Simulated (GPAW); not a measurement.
# MnI2 (P-3m1) in GPAW: phonons with PBE

Aim: the phonons of MnI2 with PBE.

Everything below comes from runs of GPAW 26.7.0. Logs are shortened: lines on timing, memory, paths and dates and some standing lists are left out, and cuts for length are marked. The log counts tension as positive stress, the text compression.

## Step 1: The crystal as given

The structure is trigonal, space group P-3m1 (No. 164). The conventional cell has a = 4.160 Å, b = 4.160 Å, c = 6.820 Å, α = 90.00°, β = 90.00°, γ = 120.00°. Around I (site symmetry 3m) lie 3 Mn at 2.95 Å. Around Mn (site symmetry -3m) lie 6 I at 2.95 Å.

## Step 2: Phonons, PBE, collinear spin, ferromagnetic start

File run.py:

```python
import json
import numpy as np
from ase import Atoms
from ase.constraints import FixSymmetry
from ase.io import read, write
from ase.optimize import BFGS
from phonopy import Phonopy
from phonopy.structure.atoms import PhonopyAtoms
from gpaw import GPAW, PW

atoms = read('POSCAR')
atoms.set_initial_magnetic_moments([0.0, 0.0, 4.0])

calc = GPAW(mode=PW(510),
            xc='PBE',
            kpts={'size': (5, 5, 3), 'gamma': True},
            occupations={'name': 'fermi-dirac', 'width': 0.05},
            nbands=27,
            convergence={'density': 1e-06, 'eigenstates': 1e-09},
            maxiter=150,
            txt='gpaw.txt')
atoms.calc = calc
atoms.set_constraint(FixSymmetry(atoms))
BFGS(atoms, trajectory='relax.traj', logfile='-').run(fmax=0.005, steps=40)
atoms.set_constraint()
energy = atoms.get_potential_energy()
forces = atoms.get_forces()
stress = atoms.get_stress()
calc.write('gs.gpw')
write('result.traj', atoms)
print('Cell:', atoms.cell.cellpar().round(4))
print(atoms.get_scaled_positions().round(5))

def force_constants(scale):
    unit = PhonopyAtoms(symbols=atoms.get_chemical_symbols(), cell=atoms.cell[:] * scale**(1 / 3),
                        scaled_positions=atoms.get_scaled_positions(),
                        magnetic_moments=atoms.get_initial_magnetic_moments())
    ph = Phonopy(unit, supercell_matrix=np.diag([1, 1, 1]), primitive_matrix=np.eye(3), symprec=1e-4)
    ph.generate_displacements(distance=0.01)
    forces = []
    for i, sc in enumerate(ph.supercells_with_displacements):
        a = Atoms(sc.symbols, cell=sc.cell, scaled_positions=sc.scaled_positions, pbc=True,
                  magmoms=sc.magnetic_moments)
        c = GPAW(mode=PW(510),
                 xc='PBE',
                 kpts={'size': (5, 5, 3), 'gamma': True},
                 occupations={'name': 'fermi-dirac', 'width': 0.05},
                 nbands=27,
                 convergence={'density': 1e-06, 'eigenstates': 1e-09},
                 maxiter=150,
                 txt=f'disp-{scale:.3f}-{i:02d}.txt')
        a.calc = c
        f = a.get_forces()
        forces.append(f - f.mean(axis=0))
        print(f'displacement {i}: drift', f.mean(axis=0).round(5), flush=True)
    ph.forces = forces
    ph.produce_force_constants()
    ph.symmetrize_force_constants()
    return ph

qpoints = [[0.0, 0.0, 0.0]]
results = {}
for scale in [1.0]:
    ph = force_constants(scale)
    ph.run_qpoints(qpoints)
    nu = ph.qpoints.frequencies * 33.35641  # THz to cm^-1
    results[f'{scale:.3f}'] = nu.tolist()
    for qp, f in zip(qpoints, nu):
        print(scale, np.round(qp, 4), f.round(2))
json.dump(results, open('phonons.json', 'w'))
```

File POSCAR:

```
MnI2
1.0
    4.1600000000      0.0000000000      0.0000000000
   -2.0800000000      3.6026656797      0.0000000000
    0.0000000000      0.0000000000      6.8200000000
I Mn
2 1
Direct
    0.6666666667      0.3333333333      0.7500000000
    0.3333333333      0.6666666667      0.2500000000
    0.0000000000      0.0000000000      0.0000000000
```

Potentials or basis: GPAW PAW data sets (gpaw-data 1.2.1), pw.

The run is started by

```
$ OMP_NUM_THREADS=1 python run.py
```

gpaw.txt:

```text
__  _  _
 | _ |_)|_||  |
 |__||  | ||/\| - 26.7.0

Input parameters:
  mode=PW(ecut=510.0),
  convergence={'density': 1e-06, 'eigenstates': 1e-09},
  kpts=MonkhorstPack(size=(5, 5, 3), gamma=True),
  maxiter=150,
  nbands=27,
  occupations=Occupations(name='fermi-dirac', width=0.05),
  xc=XC(name='PBE')

Diagonalizing LCAO Hamiltonian
Converting LCAO to pw mode

             I

         I

       Mn
[... 8 lines left out ...]
Unit cell  # Å
| periodic |         x |        y |        z |  lengths |     angles |
|----------|-----------|----------|----------|----------|------------|
|      yes |  4.160000 | 0.000000 | 0.000000 | 4.160000 |  90.000000 |
|      yes | -2.080000 | 3.602666 | 0.000000 | 4.160000 |  90.000000 |
|      yes |  0.000000 | 0.000000 | 6.820000 | 6.820000 | 120.000000 |

Number of symmetries: 12
Symmetry operations  # r_c * U_cc + t_c -> r_c
|    | kind |            matrix            |
|----|------|------------------------------|
|  0 |  σ   |  1, 1, 0,  0,-1, 0,  0, 0, 1 |
|  1 |  S6  |  1, 1, 0, -1, 0, 0,  0, 0,-1 |
|  2 |  E   |  1, 0, 0,  0, 1, 0,  0, 0, 1 |
|  3 |  C2  |  1, 0, 0, -1,-1, 0,  0, 0,-1 |
|  4 |  C2  |  0, 1, 0,  1, 0, 0,  0, 0,-1 |
|  5 |  C3  |  0, 1, 0, -1,-1, 0,  0, 0, 1 |
|  6 |  S6  |  0,-1, 0,  1, 1, 0,  0, 0,-1 |
|  7 |  σ   |  0,-1, 0, -1, 0, 0,  0, 0, 1 |
|  8 |  σ   | -1, 0, 0,  1, 1, 0,  0, 0, 1 |
|  9 |  i   | -1, 0, 0,  0,-1, 0,  0, 0,-1 |
| 10 |  C3  | -1,-1, 0,  1, 0, 0,  0, 0, 1 |
| 11 |  C2  | -1,-1, 0,  0, 1, 0,  0, 0,-1 |

BZ-sampling:
  Number of BZ points: 75
  Number of IBZ points: 12

  Monkhorst-Pack size: [5, 5, 3]
  Monkhorst-Pack shift: [0, 0, 0]

K-points  # in reciprocal-cell coordinates
|     |                                coordinates |     weight |
|-----|--------------------------------------------|------------|
|   0 | (  0.00000000,   0.00000000,   0.00000000) | 0.01333333 |
|   1 | (  0.00000000,   0.00000000,   0.33333333) | 0.02666667 |
|   2 | (  0.20000000,   0.00000000,  -0.33333333) | 0.08000000 |
|   3 | (  0.20000000,   0.00000000,   0.00000000) | 0.08000000 |
|   4 | (  0.20000000,   0.00000000,   0.33333333) | 0.08000000 |
|   5 | (  0.40000000,  -0.20000000,   0.00000000) | 0.08000000 |
|   6 | (  0.40000000,  -0.20000000,   0.33333333) | 0.16000000 |
|   7 | (  0.40000000,   0.00000000,  -0.33333333) | 0.08000000 |
|   8 | (  0.40000000,   0.00000000,   0.00000000) | 0.08000000 |
|   9 | (  0.40000000,   0.00000000,   0.33333333) | 0.08000000 |
| ... |                                            |            |
|  11 | (  0.40000000,   0.40000000,   0.33333333) | 0.16000000 |

Plane wave coefficients: 2707
Cutoff: 510.0 eV

Spin-components: 2 (collinear spins)
Bands:           27
Projectors:      16
Spin-degeneracy: 1
Datatype:        complex128

Parallelization:
  kpt:    1
  domain: 1
  band:   1

Density:
  Valence electrons: 29.0
  Components: 2
  Grid points: [24 24 36]
  Charge: 0.0  # |e|

Potential:
  Grid points: [24 24 36]

species:
  I:
    name:    Iodine
    Z:       53.0
    valence: 7
    core:    46
    charge:  0.0  # [|e|]
    compensation charges:
      type: gauss
      rc: 0.37  # [Å]
      lmax: 2
    cutoffs:
      filter: 2.06  # [Å]
      core: 2.90  # [Å]
    projectors
    | kind |    occ | energy [eV] | rcut [Å] |
    |------|--------|-------------|----------|
    |   5s |  2.000 |     -17.382 |    1.164 |
    |   5p |  5.000 |      -7.088 |    1.164 |
    |    s |        |       9.829 |    1.164 |
    |    p |        |      20.123 |    1.164 |
    |    d |        |       0.000 |    1.164 |

    Using partial waves for I as LCAO basis

  Mn:
    name:    Manganese
    Z:       25.0
    valence: 15
    core:    10
    charge:  0.0  # [|e|]
    compensation charges:
      type: gauss
      rc: 0.38  # [Å]
      lmax: 2
    cutoffs:
      filter: 2.14  # [Å]
      core: 0.86  # [Å]
    projectors
    | kind |    occ | energy [eV] | rcut [Å] |
    |------|--------|-------------|----------|
    |   3s |  2.000 |     -85.859 |    1.275 |
    |   4s |  2.000 |      -5.106 |    1.275 |
    |   3p |  6.000 |     -54.597 |    1.281 |
    |   4p |  0.000 |      -1.371 |    1.281 |
    |   3d |  5.000 |      -6.771 |    1.138 |
    |    d |        |      20.441 |    1.138 |

    Using partial waves for Mn as LCAO basis

Reference energy: -418595.679405  # eV

eigensolver:
  PPCG
  Converge bands: occupied
  niter=2

density mixing:
  MSR1-Mixer
  Pratt-step length: 0.05
  Maximum mixing coefficient: 0.75
  Old densities: 10
  SVD Regularization: 0.005
  Good broyden scale: 1.0
  Trust region scale: 1.0
  Backstep threshold: 4.0
  History deletion threshold: 6.0
  Fourier metric: weight=20.0, sigma=0.015

occupation numbers:
  Fermi-Dirac:
    width: 0.0500  # eV

poisson solver:
  ecut: 4080.0  # eV

xc functional:
  name: PBE with 2 nearest neighbor stencil

convergence criteria:
- Maximum integral of absolute [dens]ity change: 1e-06 electrons / valence electron
- Maximum integral of absolute [eigenst]ate change: 1e-09 eV^2 / valence electron
- Maximum [total energy] change in last 3 cyles: 0.0005 eV / valence electron
maximum number of iterations: 150

SCF iterations
|iter     | |      energy | eigst |  dens |  magmom |
|---------|-|-------------|-------|-------|---------|
|iter:   1| |  -13.824946 | -0.20 |       |  +4.0024|
|iter:   2| |  -13.781151 | -2.17 | -1.11 |  +4.0518|
|iter:   3| |  -13.900305 | -2.58 | -1.14 |  +4.5874|
|iter:   4| |  -13.886264 | -2.84 | -1.42 |  +4.9154|
|iter:   5| |  -13.887313c| -3.61 | -2.05 |  +5.0041|
|iter:   6| |  -13.887406c| -4.87 | -2.83 |  +5.0015|
|iter:   7| |  -13.887484c| -5.31 | -3.12 |  +5.0020|
|iter:   8| |  -13.887484c| -6.96 | -3.70 |  +4.9999|
|iter:   9| |  -13.887484c| -7.87 | -4.40 |  +5.0000|
|iter:  10| |  -13.887484c| -8.68 | -4.84 |  +5.0000|
|iter:  11| |  -13.887484c| -9.38c| -5.43 |  +5.0000|
|iter:  12| |  -13.887484c|-10.34c| -6.08c|  +5.0000|
[... 51 lines left out ...]
Gap: 1.222 eV
Transition (v -> c):
  (s=0, k=1, n=16, [0.00, 0.00, 0.33]) -> (s=1, k=8, n=12, [0.40, 0.00, 0.00])
Direct/indirect transitions are different
Direct gap: 1.327 eV
Transition at: (s=0->1, k=8, n=16, [0.40, 0.00, 0.00])

Forces  # eV/Ang
|        x |       y |        z |
|----------|---------|----------|
| -0.00000 | 0.00000 |  0.37612 |  # I    0
|  0.00000 | 0.00000 | -0.37612 |  # I    1
| -0.00000 | 0.00000 |  0.00000 |  # Mn   2

             I
[... 25 lines left out ...]
SCF iterations
|iter     | |      energy | eigst |  dens |  magmom |
|---------|-|-------------|-------|-------|---------|
|iter:   1| |  -13.891415c| -4.87 |       |  +4.9988|
|iter:   2| |  -13.891404c| -6.96 | -3.24 |  +4.9989|
|iter:   3| |  -13.891375c| -6.44 | -3.28 |  +4.9993|
|iter:   4| |  -13.891383c| -6.27 | -3.62 |  +4.9999|
|iter:   5| |  -13.891375c| -6.68 | -3.65 |  +5.0000|
|iter:   6| |  -13.891375c| -8.01 | -4.21 |  +5.0000|
|iter:   7| |  -13.891375c| -8.85 | -4.62 |  +5.0000|
|iter:   8| |  -13.891375c| -9.33c| -5.18 |  +5.0000|
|iter:   9| |  -13.891375c| -9.57c| -5.46 |  +5.0000|
|iter:  10| |  -13.891375c|-10.12c| -5.99 |  +5.0000|
|iter:  11| |  -13.891375c|-10.74c| -6.60c|  +5.0000|

Converged in 11 steps
Energy contributions relative to reference atoms: (reference = -418595.679405)

Energy contributions:
  Kinetic:          20.041883
  Coulomb:         -17.278198
  Zero:              0.088241
  External:          0.000000
  Xc:              -16.743300
  Entropy:          -0.000001
  Spinorbit:         0.000000
  ----------------------------
  Free energy:     -13.891375
  Extrapolated:    -13.891375
[... 36 lines left out ...]
Gap: 1.218 eV
Transition (v -> c):
  (s=0, k=1, n=16, [0.00, 0.00, 0.33]) -> (s=1, k=8, n=12, [0.40, 0.00, 0.00])
Direct/indirect transitions are different
Direct gap: 1.323 eV
Transition at: (s=0->1, k=8, n=16, [0.40, 0.00, 0.00])

Forces  # eV/Ang
|        x |       y |        z |
|----------|---------|----------|
|  0.00000 | 0.00000 |  0.34797 |  # I    0
|  0.00000 | 0.00000 | -0.34797 |  # I    1
| -0.00000 | 0.00000 |  0.00000 |  # Mn   2

             I
[... 25 lines left out ...]
SCF iterations
|iter     | |      energy | eigst |  dens |  magmom |
|---------|-|-------------|-------|-------|---------|
|iter:   1| |  -13.920039 | -2.66 |       |  +4.9853|
|iter:   2| |  -13.918396 | -4.77 | -2.15 |  +4.9861|
|iter:   3| |  -13.913920c| -4.29 | -2.19 |  +4.9916|
|iter:   4| |  -13.915063c| -4.09 | -2.53 |  +4.9982|
|iter:   5| |  -13.913888c| -4.49 | -2.58 |  +4.9995|
|iter:   6| |  -13.913843c| -5.80 | -3.12 |  +4.9999|
|iter:   7| |  -13.913838c| -6.65 | -3.53 |  +5.0000|
|iter:   8| |  -13.913838c| -7.98 | -4.09 |  +5.0000|
|iter:   9| |  -13.913839c| -8.22 | -4.36 |  +5.0000|
|iter:  10| |  -13.913839c| -8.96 | -4.90 |  +5.0000|
|iter:  11| |  -13.913839c| -9.54c| -5.59 |  +5.0000|
|iter:  12| |  -13.913839c|-10.06c| -6.16c|  +5.0000|
[... 91 lines left out ...]
SCF iterations
|iter     | |      energy | eigst |  dens |  magmom |
|---------|-|-------------|-------|-------|---------|
|iter:   1| |  -13.913885c| -5.45 |       |  +5.0006|
|iter:   2| |  -13.913882c| -7.55 | -3.55 |  +5.0006|
|iter:   3| |  -13.913876c| -7.09 | -3.59 |  +5.0004|
|iter:   4| |  -13.913877c| -6.91 | -3.92 |  +5.0001|
|iter:   5| |  -13.913876c| -7.31 | -3.99 |  +5.0000|
|iter:   6| |  -13.913875c| -8.59 | -4.53 |  +5.0000|
|iter:   7| |  -13.913875c| -9.47c| -4.93 |  +5.0000|
|iter:   8| |  -13.913875c| -9.93c| -5.49 |  +5.0000|
|iter:   9| |  -13.913875c|-10.16c| -5.76 |  +5.0000|
|iter:  10| |  -13.913875c|-10.70c| -6.31c|  +5.0000|

Converged in 10 steps
Energy contributions relative to reference atoms: (reference = -418595.679405)

Energy contributions:
  Kinetic:          22.650563
  Coulomb:         -19.447440
  Zero:              0.086843
  External:          0.000000
  Xc:              -17.203841
  Entropy:          -0.000002
  Spinorbit:         0.000000
  ----------------------------
  Free energy:     -13.913876
  Extrapolated:    -13.913875
[... 36 lines left out ...]
Gap: 1.173 eV
Transition (v -> c):
  (s=0, k=1, n=16, [0.00, 0.00, 0.33]) -> (s=1, k=8, n=12, [0.40, 0.00, 0.00])
Direct/indirect transitions are different
Direct gap: 1.271 eV
Transition at: (s=0->1, k=8, n=16, [0.40, 0.00, 0.00])

Forces  # eV/Ang
|       x |        y |        z |
|---------|----------|----------|
| 0.00000 |  0.00000 |  0.00055 |  # I    0
| 0.00000 |  0.00000 | -0.00055 |  # I    1
| 0.00000 | -0.00000 |  0.00000 |  # Mn   2

Stress tensor  # eV/Ang^3
|         x |         y |         z |
|-----------|-----------|-----------|
| -0.002964 |  0.000000 |  0.000000 |
|  0.000000 | -0.002964 | -0.000000 |
|  0.000000 | -0.000000 | -0.006686 |

# Writing to gs.gpw (mode='')
```

Run time: 4 min. Hardware: 1 thread of Intel Xeon 6975P-C (Granite Rapids), shared host; peak memory 0.52 GiB.

Results:

* Free energy: -13.9139 eV
* Pressure after relaxing: 0.7 GPa
* Band gap on the k mesh: 1.17 eV, indirect (least direct gap 1.27 eV)
* Net moment: 5.00 μB per cell
* Site moments: I +0.08; Mn +4.27 μB
* Highest phonon frequency at Γ, LO-TO splitting left out: 174 cm⁻¹

Stress tensor (GPa, compression positive):
```
0.47 0.00 0.00
0.00 0.47 0.00
0.00 0.00 1.07
```

Final structure:
```cif
data_structure
_symmetry_space_group_name_H-M 'P 1'
_symmetry_Int_Tables_number 1
_cell_length_a 4.1600
_cell_length_b 4.1600
_cell_length_c 6.8200
_cell_angle_alpha 90.000
_cell_angle_beta 90.000
_cell_angle_gamma 120.000
_cell_volume 102.21
loop_
_atom_site_label
_atom_site_type_symbol
_atom_site_fract_x
_atom_site_fract_y
_atom_site_fract_z
_atom_site_occupancy
I1 I 0.66667 0.33333 0.76014 1
I2 I 0.33333 0.66667 0.23986 1
Mn1 Mn 0.00000 0.00000 0.00000 1
```

Phonon frequencies in cm⁻¹ (negative: imaginary):
| q point | frequencies |
| --- | --- |
| (0.000, 0.000, 0.000) | 0 0 0 62 62 106 106 110 174 |

Caveat: the cutoff is short for stress and forces, so pressures can be off by a GPa or more; the LO-TO splitting is left out; spin-orbit coupling is left out, which moves the levels of the heavy elements; an odd mesh through Γ misses points on the zone boundary, where band edges often lie; this functional lacks dispersion, which binds the layers, so the pressure and a relaxed spacing across them are unreliable.
